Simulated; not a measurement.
## RbLa2TaTi2O10 — ¹⁷O NMR of the central transition

Cell: a computed structure from the Materials Project (it need not be an observed phase), atoms as given.

Space group Cm (No. 8); a = 5.4809, b = 5.4868, c = 15.4924 Å, β = 90.55°.

```csv
site,Wyckoff,site symmetry,x,y,z
Rb,2a,m,0.5000,0.0000,0.5075
La2,2a,m,0.5068,0.0000,0.8425
La3,2a,m,0.5006,0.0000,0.1306
Ti4,2a,m,0.9847,0.0000,0.9980
Ti5,2a,m,0.0003,0.0000,0.7093
Ta,2a,m,0.9997,0.0000,0.2843
O7,2a,m,0.9898,0.0000,0.8776
O8,2a,m,0.9881,0.0000,0.1316
O9,4b,1,0.2498,0.7505,0.7468
O11,4b,1,0.7473,0.2496,0.2539
O13,2a,m,0.9990,0.0000,0.5998
O14,2a,m,0.0019,0.0000,0.4003
O15,4b,1,0.7110,0.2374,0.0085
```

One atom of each set is listed; the run and its k-mesh use a cell of 16 atoms with edges of 3.88, 3.88, 15.49 Å.

The numbers come from a DFT calculation (r2SCAN, plane waves and PAW, scalar-relativistic, 500 eV cutoff, Γ-centred 6×6×2 k-points, Fermi–Dirac smearing 0.02 eV).

¹⁷O has I = 5/2 and Q = -25.58 mb (Pyykkö 2018); at 7.05 T its Larmor frequency is ν₀ = 40.7 MHz. Only the quadrupole interaction is simulated: positions count from each site's isotropic chemical shift, and J coupling is left out, as are shift anisotropy and dipolar coupling, which fast spinning averages.

Problem. Give C_Q, η, the quadrupolar product P_Q = |C_Q|(1 + η²/3)^½, the second-order isotropic shift and the breadth of the pattern (fast magic-angle spinning) for each O site.

Solution. 

| site | first shell | C_Q (MHz) | η | P_Q (MHz) | δ_QIS (ppm) | breadth (kHz) |
| --- | --- | --- | --- | --- | --- | --- |
| O7 | 1 Ti at 1.87 Å; also 1 Ti at 2.61 Å, 4 La at 2.70–2.89 Å | 1.08 | 0.10 | 1.08 | -4.26 | 0.383 |
| O8 | 1 Ti at 2.07 Å, 1 Ta at 2.37 Å; also 4 La at 2.67–2.81 Å | -0.313 | 0.18 | 0.314 | -0.357 | 0.0327 |
| O9 | 2 Ti at 2.02–2.03 Å, 2 La at 2.43–2.45 Å | -1.45 | 0.45 | 1.50 | -8.17 | 0.771 |
| O11 | 2 Ta at 1.99–2.00 Å, angle 153°; also 2 La at 2.70–2.74 Å | -1.66 | 0.71 | 1.79 | -11.6 | 1.09 |
| O13 | 1 Ti at 1.70 Å; also 4 Rb at 3.07–3.11 Å | 1.21 | 0.00 | 1.21 | -5.34 | 0.466 |
| O14 | 1 Ta at 1.80 Å; also 4 Rb at 3.18–3.23 Å | 2.50 | 0.00 | 2.50 | -22.6 | 1.97 |
| O15 | 2 Ti at 1.91–1.99 Å, angle 167°; also 3 La at 2.58–3.08 Å | -0.599 | 0.60 | 0.634 | -1.46 | 0.137 |

δ_QIS = −(ν_Q²/30ν₀²)[I(I+1) − 3/4](1 + η²/3) × 10⁶ ppm with ν_Q = 3|C_Q|/[2I(2I−1)]; it falls as 1/B₀² in ppm, and the breadth as 1/B₀ in kHz.

At O7 and O13 V_zz points along its bond to Ti (within 7°) in each case. At O11 V_zz runs parallel to the line that joins its two neighbours (within 2°). At O14 V_zz points along its bond to Ta (within 1°).

At this cell the principal stresses reach 5 GPa in size with r2SCAN, which can matter for small gradients. The largest force is 1.1 eV/Å, so the atoms aren't at the calculated equilibrium and relaxing them would move these values. Without spin–orbit coupling the gradients at and beside Ta can be off by some per cent, at some sites by more.

The run took 97 s of wall time (97 s of CPU time) and 1.2 GiB at its peak, on 1 thread of Intel Xeon Platinum 8488C (Sapphire Rapids) (x86_64; 2 cores open to the job, memory cap 2.5 GiB, no GPU), a shared host with a load of 1.3 a core.
